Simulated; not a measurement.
# Relaxing InGaP₂

The calculation used DFT PBEsol, scalar-relativistic, plane waves, PAW. (420 eV cutoff, 12×12×2 k-mesh, Gaussian smearing of 0.02 eV, no spin polarisation)

What was changed: biaxial strain in the a-b plane, c and atoms relaxed: +3.0 %.

Command:

```bash
dft run input.yaml --threads 1 --pin off --max-ram 2560MiB --backend cpu --events-out ev --progress --plain --runs-dir out
```

Input:

```yaml
crystal:
  lattice:
    - [4.1189698836, 0.0, 0.0]
    - [-2.0594849418, 3.5671325566, 0.0]
    - [0.0, 0.0, 19.3312651086]
  atoms:
    - { symbol: In, position: [0.3333333333, 0.6666666667, 0.1670228634] }
    - { symbol: In, position: [0.0, 0.0, 0.5003561967] }
    - { symbol: In, position: [0.6666666667, 0.3333333333, 0.83368953] }
    - { symbol: Ga, position: [0.6666666667, 0.3333333333, 0.3337285747] }
    - { symbol: Ga, position: [0.3333333333, 0.6666666667, 0.667061908] }
    - { symbol: Ga, position: [0.0, 0.0, 1.0003952414] }
    - { symbol: P, position: [0.6666666667, 0.3333333333, 0.2129797509] }
    - { symbol: P, position: [0.3333333333, 0.6666666667, 0.036269811] }
    - { symbol: P, position: [0.3333333333, 0.6666666667, 0.5463130842] }
    - { symbol: P, position: [0.0, 0.0, 0.3696031444] }
    - { symbol: P, position: [0.0, 0.0, 0.8796464175] }
    - { symbol: P, position: [0.6666666667, 0.3333333333, 0.7029364777] }
basis:
  ecutwfc: 420
kpoints:
  mp_grid: { grid: [12, 12, 2] }
hamiltonian:
  xc: pbesol
scf:
  occupations: { method: gaussian, width: 0.02 }
output:
  forces: true
  stress: true
  eigenvalues: true
relax:
  adjacent_minimum: "off"
  f_tol: 0.008
  max_steps: 40
  cell: { stress_tol: 0.015, fix: [a, b, gamma] }
```

F is the free energy. Steps run on the plane waves of an earlier cell, but the last one, and at times one on the way, on a freshly chosen basis, so a repeated geometry can differ a little in energy. The held parts of the cell keep their stress, so P needn't end at zero.

Steps:

| step | F − F(1) (eV) | largest force component (eV/Å) | V (Å³/atom) | P (GPa) |
| --- | --- | --- | --- | --- |
| 1 | 0.0000 | 0.177 | 23.669 | -2.57 |
| 2 | -0.0075 | 0.082 | 23.714 | -2.71 |
| 3 | -0.0084 | 0.026 | 23.730 | -2.79 |
| 4 | -0.0085 | 0.002 | 23.731 | -2.78 |
| 5 | -0.0086 | 0.002 | 23.731 | -2.78 |

Relaxed structure:

```cif
data_structure
_symmetry_space_group_name_H-M 'P 1'
_symmetry_Int_Tables_number 1
_cell_length_a 4.1190
_cell_length_b 4.1190
_cell_length_c 19.3813
_cell_angle_alpha 90.000
_cell_angle_beta 90.000
_cell_angle_gamma 120.000
_cell_volume 284.77
loop_
_atom_site_label
_atom_site_type_symbol
_atom_site_fract_x
_atom_site_fract_y
_atom_site_fract_z
_atom_site_occupancy
In1 In 0.33333 0.66667 0.16753 1
In2 In 0.00000 0.00000 0.50086 1
In3 In 0.66667 0.33333 0.83420 1
Ga1 Ga 0.66667 0.33333 0.33394 1
Ga2 Ga 0.33333 0.66667 0.66727 1
Ga3 Ga 0.00000 0.00000 0.00060 1
P1 P 0.66667 0.33333 0.21251 1
P2 P 0.33333 0.66667 0.03602 1
P3 P 0.33333 0.66667 0.54584 1
P4 P 0.00000 0.00000 0.36936 1
P5 P 0.00000 0.00000 0.87918 1
P6 P 0.66667 0.33333 0.70269 1
```

It takes space group R3m (No. 160, trigonal). Conventional cell: a = 4.119 Å, b = 4.119 Å, c = 19.381 Å, α = 90.00°, β = 90.00°, γ = 120.00°. Around In (site symmetry 3m) lie 4 P at 2.53 to 2.55 Å. Ga (site symmetry 3m) is surrounded by 4 P at 2.35 to 2.48 Å. P (site symmetry 3m) has 1 Ga at 2.35 Å and 3 In at 2.53 Å as nearest neighbours. Around P (site symmetry 3m) lie 3 Ga at 2.48 Å and 1 In at 2.55 Å.

The run converged. The run took 120 s on 1 thread of AMD EPYC 9R45 96-Core Processor (Zen 5), on a shared host, peak memory 0.89 GiB.